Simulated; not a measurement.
In2Se3 (C2/m) from a database of computed structures: a relaxation of cell and atoms (r2SCAN+rVV10). It starts from the PBE-D3(BJ) minimum.

input.yaml:
```yaml
crystal:
  lattice:
    - [3.9712103272, 0.0009053027, -0.0016737773]
    - [1.9847855072, 3.4396171684, -0.0034291185]
    - [0.0122760249, 0.0208711133, 9.2721786721]
  atoms:
    - { symbol: In, position: [0.3333384834, 0.3338761583, 0.8006433449] }
    - { symbol: In, position: [0.6666615166, 0.6661238417, 0.1993566551] }
    - { symbol: Se, position: [0.0, 0.0, 0.0] }
    - { symbol: Se, position: [0.3333119594, 0.3322267472, 0.3454006546] }
    - { symbol: Se, position: [0.6666880406, 0.6677732528, 0.6545993454] }
kpoints:
  mp_grid: { grid: [6, 6, 4] }
hamiltonian:
  xc: r2scan
  dispersion: rvv10
scf:
  occupations: { method: fermi_dirac, width: 0.02 }
relax:
  f_tol: 0.005
  cell: {}
output:
  write_density: true
  write_potential: true
  elf: true
  volumetric_format: npy
```

Command: `dft run input.yaml --threads 2 --pin off --max-ram 29491MiB --backend cpu --events-out ev --progress --plain --runs-dir out`. It took 3.6 min on 2 threads of AMD EPYC 7R13 Processor (Zen 3), with other jobs on the host, load about 0.9 per core; peak host memory 1.3 GiB.

The log, with set-up remarks and timings taken out:
```
Functional definition: r2SCAN+rVV10
Crystal: 5 atoms, lattice volume = 126.636 Å³
Basis set: ecut = 500 eV, 3255 PW (Γ)
Bands: 45, of which v1, the nominal top of the filled ones, is band 37 counted from 1 (36 counted from 0)
Symmetry: 2 space group operations
Space group: P-1 (ITA 2)
k-points: 76 of 144
rVV10 density: all electrons in the spheres
SCF iter   1: HF=-27653.548681 eV  Δρ=6.84e-3  dr2=8.46e-2
SCF iter   2: HF=-27653.580428 eV  Δρ=3.19e-3  dr2=1.91e-2
SCF iter   3: HF=-27653.571614 eV  Δρ=7.67e-4  dr2=1.41e-3
SCF iter   4: HF=-27653.571286 eV  Δρ=2.15e-4  dr2=4.18e-5
SCF iter   5: HF=-27653.571280 eV  Δρ=4.03e-5  dr2=2.09e-6
SCF iter   6: HF=-27653.571281 eV  Δρ=1.12e-5  dr2=2.36e-7
SCF iter   7: HF=-27653.571281 eV  Δρ=3.71e-6  dr2=3.18e-8
SCF 1 converged in 7 iterations: F = -27653.571281 eV  dr2 = 3.18e-8
relax step 1: F+E_penalty+E_count = -27653.57128115 eV  max|allowed force component| = 3.203e-1 eV/Å  Δτ_max = 0.0000 Å  P = -0.538 GPa  Ω = 126.636 Å³
SCF 2 converged in 8 iterations: F = -27653.550027 eV  dr2 = 5.80e-8
relax step 2: F+E_penalty+E_count = -27653.55002687 eV  max|allowed force component| = 5.243e-1 eV/Å  Δτ_max = 0.1921 Å  P = +1.242 GPa  Ω = 130.000 Å³  (rejected)
SCF 3 converged in 11 iterations: F = -27653.595858 eV  dr2 = 2.95e-12
relax step 3: F+E_penalty+E_count = -27653.59585821 eV  max|allowed force component| = 3.160e-2 eV/Å  Δτ_max = 0.0919 Å  P = -0.034 GPa  Ω = 128.805 Å³
SCF 4 converged in 6 iterations: F = -27653.597366 eV  dr2 = 4.26e-8
relax step 4: F+E_penalty+E_count = -27653.59736642 eV  max|allowed force component| = 4.393e-2 eV/Å  Δτ_max = 0.0057 Å  P = +0.043 GPa  Ω = 128.715 Å³
SCF 5 converged in 6 iterations: F = -27653.598003 eV  dr2 = 7.19e-8
relax step 5: F+E_penalty+E_count = -27653.59800257 eV  max|allowed force component| = 1.340e-2 eV/Å  Δτ_max = 0.0178 Å  P = +0.028 GPa  Ω = 129.288 Å³
SCF 6 converged in 5 iterations: F = -27653.598016 eV  dr2 = 8.55e-9
relax step 6: F+E_penalty+E_count = -27653.59801574 eV  max|allowed force component| = 2.183e-3 eV/Å  Δτ_max = 0.0017 Å  P = -0.021 GPa  Ω = 129.402 Å³
SCF 7 converged in 5 iterations: F = -27653.598300 eV  dr2 = 2.72e-11
relax step 7: F+E_penalty+E_count = -27653.59830021 eV  max|allowed force component| = 2.116e-3 eV/Å  Δτ_max = 0.0000 Å  P = -0.018 GPa  Ω = 129.402 Å³  (SCF on a basis re-selected at this cell)
Free energy (F): -27653.598300 eV
Internal energy: -27653.598285 eV  (E = F + TS)
E sigma→0 (E₀):  -27653.598293 eV
Entropy (-TS):   -0.000015 eV (-0.003 meV/atom)
Fermi energy:    7.631256 eV
--- Forces (eV/Å), atoms counted from 1 ---
  atom   1  In      0.00013      0.00020      0.00212
  atom   2  In    -0.00013    -0.00020    -0.00212
  atom   3  Se      0.00000      0.00000      0.00000
  atom   4  Se      0.00015      0.00024    -0.00048
  atom   5  Se    -0.00015    -0.00024      0.00048
--- Stress (GPa, compression-positive) ---
       -0.019166       0.000248      -0.000648
        0.000248      -0.019952      -0.001037
       -0.000648      -0.001037      -0.014575
  P = ⅓ Tr σ = -0.0179 GPa (-0.179 kbar)
--- Relaxed structure (6 steps of the walk, 5 accepted, 1 SCFs on fresh bases) ---
  F+E_penalty+E_count = -27653.59830021 eV   max|allowed force component| = 2.116e-3 eV/Å
  cell:  # Å, volume = 129.4018 Å³
    - [3.957838, 0.000860, -0.003116]
    - [1.978065, 3.428183, -0.006238]
    - [0.008980, 0.015374, 9.538308]
  atoms:
    - { symbol: In, position: [0.333337, 0.333425, 0.805197] }
    - { symbol: In, position: [0.666663, 0.666575, 0.194803] }
    - { symbol: Se, position: [0.000000, 0.000000, 0.000000] }
    - { symbol: Se, position: [0.333325, 0.333127, 0.333978] }
    - { symbol: Se, position: [0.666675, 0.666873, 0.666022] }
```

Planar averages along the third cell vector, from rho_z.tsv and v_z.tsv (valence density with its augmentation; electrostatic potential energy of an electron, of which only differences have a meaning):
```csv
z (Å),ρ (e/Å³),v_es (eV)
0.00,1.462,6.08
0.36,0.677,6.06
0.83,0.223,6.88
1.19,0.283,5.03
1.67,0.795,1.24
2.03,0.851,0.81
2.50,0.459,1.87
2.86,0.816,4.34
3.22,1.458,5.84
3.70,0.368,7.63
4.05,0.134,10.67
4.53,0.045,13.02
4.89,0.038,13.17
5.37,0.101,11.68
5.72,0.248,8.42
6.20,1.239,6.22
6.56,1.137,4.95
6.92,0.472,2.62
7.39,0.744,1.01
7.75,0.888,0.88
8.23,0.376,3.84
8.58,0.215,6.82
9.06,0.450,6.11
9.42,1.323,6.07
```

The walk took 6 steps and changed the volume by +2.2 %. The last SCF, on a fresh basis, lies 5.4 meV an atom below the first. At the end: space group P-3m1 (No. 164), trigonal; conventional cell a = 3.958 Å, c = 9.538 Å, 25.88 Å³ an atom. In is surrounded by 6 Se at 2.64–2.95 Å; Se is surrounded by 6 In at 2.95 Å; Se is surrounded by 3 In at 2.64 Å.

The values are computed, spin-unpolarised, and not measurements.
